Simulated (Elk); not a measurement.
## A series in volume per atom on ZrS₂

Results calculated with Elk 11.2.3 patched, not measured. All-electron APW+lo DFT of a crystal at fixed atoms; charges and moments inside the muffin-tin spheres and between them, moments signed along the start.

Cell of the first row (space group P-3m1, No. 164):
```
ZrS2
1.0
      3.5559     0.0000     0.0000
     -1.7779     3.0795     0.0000
      0.0000     0.0000     5.7306
Zr S
1 2
Direct
  0.00000 0.00000 0.00000
  0.33333 0.66667 0.24920
  0.66667 0.33333 0.75080
```

Settings of every row: method all-electron APW+lo; functional PBE; relativity scalar; k mesh 9x9x5; filling fermi-dirac; smearing width 0.0136 eV; radius times cutoff 8; density cutoff 16 1/bohr; wave l max 10; potential l max 7; inner l max 3; radial mesh scale 2; empty states per atom 8; radial step 4; loop limit 120; point nuclei yes; added local orbitals S d.

Atom:
| element | start moment (sign of the seed field) | sphere radius (Å) |
| --- | --- | --- |
| Zr | 0 | 1.27 |
| S | 0 | 1.0742 |
| S | 0 | 1.0742 |

Limits: a layered crystal: even scaling strains the bonds within the layers, so this curve is stiffer than the crystal under pressure.

| row | volume per atom (Å³) | interstitial charge (electrons) |
| --- | --- | --- |
| 1 | 20.917 | 6.3419 |
| 2 | 21.362 | 6.4022 |
| 3 | 21.807 | 6.4591 |
| 4 | 22.03 | 6.4864 |
| 5 | 22.252 | 6.5128 |
| 6 | 22.475 | 6.5386 |
| 7 | 22.698 | 6.5636 |
| 8 | 23.143 | 6.6116 |
| 9 | 23.588 | ? |

Question: what interstitial charge should row 9 give?

Worked fit of interstitial charge. Take t = volume per atom − 22, in Å³. The shown rows have t = -1.083, -0.638, -0.193, 0.03, 0.252, 0.475, 0.698, 1.143. Least squares give interstitial charge = 6.48273 + 0.121509 × t − 0.007771 × t² electrons; a straight line predicts inner rows, each left out in turn, worse (root mean square 0.0029 against 0.00015 electrons). The rows lie off it by -0.0001, 0.0002, 0.0001, 0.0000, -0.0001, -0.0001, -0.0002, 0.0001. The withheld row has t = 1.588, so the fit gives 6.48273 + 0.121509 × (1.588) − 0.007771 × (1.588)² = 6.6561 electrons.

The calculation gave 6.6570 electrons. The fit lies 0.0009 electrons (0.29 % of the column's range) below it; its largest miss of a shown row is 0.0002 electrons. This row lies beyond the range of the fit.

Cost: 9 timed runs behind this (inputs of 3 atoms) took 67 s to 2.7 min of wall time each (median 2.3 min), on one thread of various Arm Neoverse and Intel Xeon processors. Launch command: `OMP_NUM_THREADS=1 elk`. The hosts were shared, so the times are rough.
